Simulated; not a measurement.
# MgCdTe2: reference runs

How does MgCdTe2 come out in PBE? The cell is run as given.

All numbers are computed with an electronic-structure code; they aren't measurements. Logs are shortened: lines on timing, memory, paths and dates and some standing lists are left out, and cuts for length are marked.

## Step 1: The cell of the first run

The cell holds a slab with vacuum, 8 atoms: a = 4.611 Å, b = 4.611 Å, c = 27.173 Å, α = 90.00°, β = 90.00°, γ = 120.00°.

## Step 2: Single point, PBE (the (0 0 1) slab of MgCdTe2, cut from the database cell, not relaxed)

The input, input.yaml:

```yaml
crystal:
  lattice:
    - [4.6111893314, 0.0, 0.0]
    - [-2.3055946658, 3.9934071027, 0.0]
    - [0.0, 0.0, 27.1733906451]
  atoms:
    - { symbol: Te, position: [0.0, 0.0, 0.276005306] }
    - { symbol: Mg, position: [0.3333333333, 0.6666666667, 0.3085237389] }
    - { symbol: Te, position: [0.3333333333, 0.6666666667, 0.4117217977] }
    - { symbol: Cd, position: [0.6666666667, 0.3333333333, 0.4477463033] }
    - { symbol: Te, position: [0.6666666667, 0.3333333333, 0.5522536967] }
    - { symbol: Mg, position: [0.0, 0.0, 0.5847721295] }
    - { symbol: Te, position: [0.0, 0.0, 0.6879701884] }
    - { symbol: Cd, position: [0.3333333333, 0.6666666667, 0.723994694] }
hamiltonian:
  xc: pbe
  pseudopotentials: { kind: paw }
kpoints:
  mp_grid: { grid: [7, 7, 1] }
scf:
  occupations: { method: fermi_dirac, width: 0.05 }
output:
  forces: true
  eigenvalues: true
efield:
  axis: 3
  dipole_correction: true
  ramp_width: 0.04
```

Potentials or basis: built-in PAW.

Launch:

```
> dft run input.yaml --threads 4 --pin off --max-ram 11264MiB --backend cpu --events-out ev --progress --plain --runs-dir out
```

What it wrote:

```text
Warning: RAYON_NUM_THREADS=4 ignored (pool sized by the plan → 4); use --threads N
Engine: dft, aarch64-unknown-linux-gnu
Pseudopotentials: kind: paw
Pseudopotential: Te, paw, valence charge 16, recommended cutoff 420 eV (normal), Te.paw
Pseudopotential: Mg, paw, valence charge 10, recommended cutoff 420 eV (normal), Mg.paw
Pseudopotential: Cd, paw, valence charge 20, recommended cutoff 420 eV (normal), Cd.paw
Functional definition: PBE
  parameter kappa = 0.804
  parameter beta = 0.06672455060314922
  exchange = pbe_x(kappa = kappa, mu = beta*pi^2/3)
  correlation = pbe_c(beta = beta)
Crystal: 8 atoms, lattice volume = 500.380 Å³
Basis set: ecut = 420 eV, 9865 PW (Γ), exchange–correlation on 64×64×384 points (8 copies of the dense FFT grid, shifted against one another)
Bands: 75, of which v1, the nominal top of the filled ones, is band 62 counted from 1 (61 counted from 0)
Symmetry: 6 space group operations
Space group: P3m1 (ITA 156), of the structure as read, at distance tolerance 7.9e-5 Å
k-points: 8 of 49 (time reversal used)
Non-local potential: Te, projectors of the file, l = 0: 2, l = 1: 2, l = 2: 2, l = 3: 2
Non-local potential: Mg, projectors of the file, l = 0: 3, l = 1: 2, l = 2: 1
Non-local potential: Cd, projectors of the file, l = 0: 3, l = 1: 2, l = 2: 2, l = 3: 1
PAW form: soft (Blöchl's): semilocal exchange-correlation on the pseudo side does not see the compensation charge
PAW one-centre angular grid: Te, 590 points (default); XC on 64 Gauss nodes
PAW one-centre angular grid: Mg, 110 points (default); XC on 64 Gauss nodes
PAW one-centre angular grid: Cd, 590 points (default); XC on 64 Gauss nodes
Initial density: superposition of atomic densities (neutral atoms: chi_scale 0, normalization atom), corrected by the library's trained network
Initial wavefunctions: pseudopotential atomic-orbital guess
Functional: x = pbe(κ = 0.804, μ = 0.2195149727645171), c = pbe(β = 0.06672455060314922)
SCF iter   1: F=—  HF=-48280.069498 eV  |F-HF|=—  |Δ(HF+E_count)|=         —  Δρ=1.98e-3  dr2=8.79e-1  ethr=1.77e-3  p=0.318 e·Å  D=1.15e-1 V/Å  ΔV_dip=-3.13 eV  dr2_dipole=8.12e-1  V_vac-E_F(+/−)=3.01/6.14 eV  ⟨swp⟩=12.4  Hψ=3005  notcnv=0  defer=29
efield: sawtooth ramp at fractional position 0.9800 (placed from the atoms, in the widest stretch of the axis that holds none; the zero of the levels goes with the place), width 0.0400; the density the first Hamiltonian is built on has a dipole p = 0.318 e·Å; the dipole correction subtracts the counter field D = 1.15e-1 V/Å, which shifts the + side's vacuum level by -3.13 eV against the − side's; the planar-averaged density in the ramp window peaks in size at 1.7e-5 e/Å³
preconditioner: auto → LDOS  [metal: Δε(μ)=0.082 eV  Ē_g=9.774 eV  σ=0.050 eV  W_gap=0.35  n_scr=96 (ndim 8)  ℏωp=12.0 eV  f_vac=0.458  D(μ)=3.66/eV (n_scr^D=8)  β→1.0]
SCF iter   2: F=—  HF=-48280.064269 eV  |F-HF|=—  |Δ(HF+E_count)|=   5.23e-3  Δρ=2.34e-3  dr2=1.03e0  ethr=7.09e-4  p=0.341 e·Å  D=1.23e-1 V/Å  ΔV_dip=-3.35 eV  dr2_dipole=1.01e0  V_vac-E_F(+/−)=2.87/6.22 eV  ⟨swp⟩=2.0  Hψ=732  notcnv=0  defer=57
SCF iter   3: F=—  HF=-48280.052640 eV  |F-HF|=—  |Δ(HF+E_count)|=   1.16e-2  Δρ=4.38e-4  dr2=2.63e-2  ethr=7.09e-4  p=0.330 e·Å  D=1.19e-1 V/Å  ΔV_dip=-3.25 eV  dr2_dipole=1.94e-2  V_vac-E_F(+/−)=2.93/6.18 eV  ⟨swp⟩=1.8  Hψ=550  notcnv=0  defer=57
SCF iter   4: F=—  HF=-48280.051820 eV  |F-HF|=—  |Δ(HF+E_count)|=   8.19e-4  Δρ=2.84e-4  dr2=3.60e-3  ethr=2.12e-5  p=0.332 e·Å  D=1.20e-1 V/Å  ΔV_dip=-3.27 eV  dr2_dipole=3.14e-3  V_vac-E_F(+/−)=2.92/6.18 eV  ⟨swp⟩=2.0  Hψ=589  notcnv=0  defer=58
SCF iter   5: F=—  HF=-48280.051667 eV  |F-HF|=—  |Δ(HF+E_count)|=   1.54e-4  Δρ=2.18e-4  dr2=5.02e-3  ethr=2.90e-6  p=0.332 e·Å  D=1.20e-1 V/Å  ΔV_dip=-3.26 eV  dr2_dipole=5.11e-3  V_vac-E_F(+/−)=2.92/6.18 eV  ⟨swp⟩=2.0  Hψ=899  notcnv=0  defer=58
SCF iter   6: F=—  HF=-48280.051569 eV  |F-HF|=—  |Δ(HF+E_count)|=   9.78e-5  Δρ=1.05e-4  dr2=1.22e-3  ethr=2.90e-6  p=0.331 e·Å  D=1.20e-1 V/Å  ΔV_dip=-3.25 eV  dr2_dipole=1.28e-3  V_vac-E_F(+/−)=2.92/6.17 eV  ⟨swp⟩=1.1  Hψ=543  notcnv=0  defer=58
SCF iter   7: F=—  HF=-48280.051548 eV  |F-HF|=—  |Δ(HF+E_count)|=   2.10e-5  Δρ=2.41e-5  dr2=3.39e-5  ethr=9.86e-7  p=0.330 e·Å  D=1.19e-1 V/Å  ΔV_dip=-3.25 eV  dr2_dipole=3.51e-5  V_vac-E_F(+/−)=2.92/6.17 eV  ⟨swp⟩=1.8  Hψ=548  notcnv=0  defer=58
SCF iter   8: F=—  HF=-48280.051767 eV  |F-HF|=—  |Δ(HF+E_count)|=   2.19e-4  Δρ=1.11e-5  dr2=9.23e-6  ethr=2.73e-8  p=0.330 e·Å  D=1.19e-1 V/Å  ΔV_dip=-3.24 eV  dr2_dipole=6.66e-6  V_vac-E_F(+/−)=2.92/6.17 eV  ⟨swp⟩=2.0  Hψ=705  notcnv=0  defer=58
SCF iter   9: F=—  HF=-48280.051767 eV  |F-HF|=—  |Δ(HF+E_count)|=   2.03e-7  Δρ=6.15e-6  dr2=1.64e-6  ethr=7.44e-9  p=0.330 e·Å  D=1.19e-1 V/Å  ΔV_dip=-3.24 eV  dr2_dipole=1.13e-6  V_vac-E_F(+/−)=2.93/6.17 eV  ⟨swp⟩=1.9  Hψ=583  notcnv=0  defer=58
SCF iter  10: F=—  HF=-48280.051767 eV  |F-HF|=—  |Δ(HF+E_count)|=   7.14e-8  Δρ=1.94e-6  dr2=2.11e-7  ethr=1.32e-9  p=0.330 e·Å  D=1.19e-1 V/Å  ΔV_dip=-3.24 eV  dr2_dipole=9.14e-8  V_vac-E_F(+/−)=2.93/6.17 eV  ⟨swp⟩=2.0  Hψ=624  notcnv=0  defer=58
SCF iter  11: F=-48280.051767 eV  HF=-48280.051767 eV  |F-HF|=2.63e-8  |Δ(HF+E_count)|=   2.31e-8  Δρ=9.87e-7  dr2=2.40e-8  ethr=8.06e-11  p=0.330 e·Å  D=1.19e-1 V/Å  ΔV_dip=-3.24 eV  dr2_dipole=8.30e-9  V_vac-E_F(+/−)=2.93/6.17 eV  ⟨swp⟩=14.9  Hψ=2852  notcnv=0
SCF 1 converged in 11 iterations: F = -48280.051767 eV  dr2 = 2.40e-8
SCF converged after 11 iterations
Free energy (F): -48280.051767 eV
Harris-Foulkes:  -48280.051767 eV  (|F-HF|=2.63e-8)
Internal energy: -48279.987452 eV  (E = F + TS)
E sigma→0 (E₀):  -48280.019609 eV
Entropy (-TS):   -0.064315 eV (-8.039 meV/atom)
Fermi energy:    1.507320 eV
Dipole field:    D = 0.119222 V/Å  (p = 0.329681 e·Å, saw-weighted, corrected)
Work function:   Φ+ = 2.9278 eV   Φ− = 6.1675 eV
Levels:          The Fermi level and band energies are counted from a zero that moves with the ramp; work functions are not
--- Per-component energies (eV) ---
  E_band       = -3575.537252
  E_kinetic    = 1881.821206
  E_local      = -89476.186303  (includes V_loc(G=0)·N_el)
  E_nonlocal   = -982.283183
  E_hartree    = 44298.607901
  E_xc         = -906.474976
  E_vxc        = -931.622437  (∫ρ·V_xc dr)
  E_paw        = -27403.014503  (= ΣΔE_a)
  E_vpaw       = -2660.619388  (= ΣTr[D̂ρ^β])
  E_aug_tail   = -0.000660  (compensation charges beyond the density's cutoff)
  E_efield     = 0.019653  (sawtooth field / dipole correction)
  E_vefield    = -3.896860  (∫n·V_field dr)
  E_ewald      = 24307.523414
  E_smearing   = -0.064315  (= −TS)
  E_closure    = -0.000000  (closes the sum)
  Σ components = -48280.051767   (vs F -48280.051767, Δ=0.00e0)
--- Forces (eV/Å), atoms counted from 1 ---
  atom   1  Te     0.00000000    -0.00000000     0.07936436
  atom   2  Mg     0.00000000     0.00000000    -0.39473902
  atom   3  Te    -0.00000000    -0.00000000     0.37363455
  atom   4  Cd     0.00000000     0.00000000    -0.41601994
  atom   5  Te     0.00000000     0.00000000     0.46096970
  atom   6  Mg     0.00000000     0.00000000    -0.45147509
  atom   7  Te    -0.00000000     0.00000000     0.63155298
  atom   8  Cd     0.00000000     0.00000000    -0.28326590
  max |Σ_I F_I| component: 2.16e-5 eV/Å
--- Band table (eV; the first three rows and the last of 8) ---
  k-point 0: bands = ["-102.0783", "-100.7562", "-75.1004", "-73.5100", "-63.1855", "-63.1171", "-63.1171", "-61.8373", "-61.8085", "-61.8085", "-41.8747", "-41.8450", "-41.8450", "-40.2824", "-40.2556", "-40.2556", "-35.9517", "-35.9517", "-35.9329", "-35.9310", "-35.9310", "-35.0296", "-35.0193", "-35.0193", "-35.0063", "-35.0063", "-34.4824", "-34.4824", "-34.4497", "-34.4497", "-34.4465", "-33.4426", "-33.4426", "-33.4270", "-33.4270", "-33.4249", "-10.7731", "-9.8327", "-9.2847", "-8.1490", "-8.1490", "-8.0018", "-7.9642", "-7.9611", "-7.9611", "-6.8339", "-6.8339", "-6.6708", "-6.6535", "-6.6535", "-3.1741", "-2.1792", "-0.5245", "-0.4350", "-0.4350", "-0.1032", "-0.1032", "0.8173", "1.0597", "1.0597", "1.3829", "1.5665", "1.5665", "2.7479", "3.1201", "3.3774", "4.6574", "4.7775", "5.0771", "5.0771", "5.6625", "5.6625", "5.8242", "6.3499", "6.3499"]
  k-point 1: bands = ["-102.0783", "-100.7562", "-75.1004", "-73.5100", "-63.1855", "-63.1171", "-63.1171", "-61.8373", "-61.8085", "-61.8085", "-41.8747", "-41.8451", "-41.8451", "-40.2824", "-40.2556", "-40.2556", "-35.9517", "-35.9516", "-35.9328", "-35.9310", "-35.9310", "-35.0296", "-35.0193", "-35.0193", "-35.0063", "-35.0062", "-34.4825", "-34.4824", "-34.4498", "-34.4497", "-34.4465", "-33.4426", "-33.4425", "-33.4270", "-33.4270", "-33.4248", "-10.7228", "-9.7704", "-9.2385", "-8.1354", "-8.1191", "-7.9738", "-7.9587", "-7.9374", "-7.9290", "-6.8206", "-6.8095", "-6.6679", "-6.6511", "-6.6252", "-3.1130", "-2.2342", "-1.3241", "-0.8178", "-0.6440", "-0.3337", "-0.2253", "0.1363", "0.8584", "0.9280", "1.2787", "1.4497", "1.5306", "3.2246", "3.6713", "3.9775", "4.5718", "4.9518", "5.2859", "5.3941", "5.4241", "5.6967", "6.0772", "6.2255", "6.6135"]
  k-point 2: bands = ["-102.0783", "-100.7562", "-75.1004", "-73.5100", "-63.1855", "-63.1171", "-63.1171", "-61.8373", "-61.8085", "-61.8085", "-41.8747", "-41.8451", "-41.8451", "-40.2824", "-40.2556", "-40.2556", "-35.9518", "-35.9514", "-35.9327", "-35.9311", "-35.9310", "-35.0294", "-35.0195", "-35.0193", "-35.0064", "-35.0060", "-34.4825", "-34.4822", "-34.4498", "-34.4497", "-34.4463", "-33.4428", "-33.4423", "-33.4271", "-33.4270", "-33.4247", "-10.6100", "-9.6212", "-9.1359", "-8.1083", "-8.0597", "-7.9794", "-7.9489", "-7.8296", "-7.7820", "-6.7943", "-6.7561", "-6.6734", "-6.6411", "-6.5104", "-3.2378", "-2.6614", "-2.0994", "-1.5492", "-1.0347", "-0.9020", "-0.4885", "-0.4347", "0.2343", "0.4795", "1.2038", "1.3250", "1.6108", "3.2756", "3.8394", "4.1272", "4.6470", "5.0856", "5.4596", "5.7184", "5.8029", "6.0401", "6.4381", "6.8707", "6.9038"]
  k-point 7: bands = ["-102.0783", "-100.7562", "-75.1004", "-73.5100", "-63.1855", "-63.1171", "-63.1171", "-61.8373", "-61.8085", "-61.8085", "-41.8747", "-41.8451", "-41.8451", "-40.2824", "-40.2556", "-40.2556", "-35.9516", "-35.9514", "-35.9326", "-35.9311", "-35.9310", "-35.0293", "-35.0196", "-35.0193", "-35.0062", "-35.0060", "-34.4823", "-34.4821", "-34.4499", "-34.4497", "-34.4462", "-33.4427", "-33.4424", "-33.4271", "-33.4270", "-33.4246", "-10.4875", "-9.4365", "-9.0269", "-8.0940", "-8.0053", "-7.9785", "-7.9503", "-7.5974", "-7.5874", "-6.7843", "-6.6942", "-6.6725", "-6.6408", "-6.2704", "-3.8141", "-2.7625", "-2.6966", "-2.1919", "-1.6417", "-1.4155", "-1.1101", "-0.7582", "-0.5282", "0.0466", "0.3051", "1.4287", "1.7325", "4.0413", "4.2446", "4.8559", "5.0439", "5.5396", "5.6428", "5.9556", "6.3503", "6.5529", "6.6523", "6.8309", "7.1185"]
```

Wall time 9.1 s (4 threads of Arm Neoverse V1, shared host); peak memory 1.1 GiB.

What came out:

- Free energy: -48280.0518 eV
- Largest force: 0.632 eV/Å
- Band gap on the k mesh: none (metal or under the smearing width)
- Work function of the upper face: 2.93 eV
- Work function of the lower face: 6.17 eV
- Dipole across the slab: 0.330 e·Å

Forces in eV/Å, atoms in the order of the input:
```
Te   0.000  0.000  0.079
Mg   0.000  0.000 -0.395
Te   0.000  0.000  0.374
Cd   0.000  0.000 -0.416
Te   0.000  0.000  0.461
Mg   0.000  0.000 -0.451
Te   0.000  0.000  0.632
Cd   0.000  0.000 -0.283
```

Spin-orbit coupling is left out, which matters for the levels of Te.
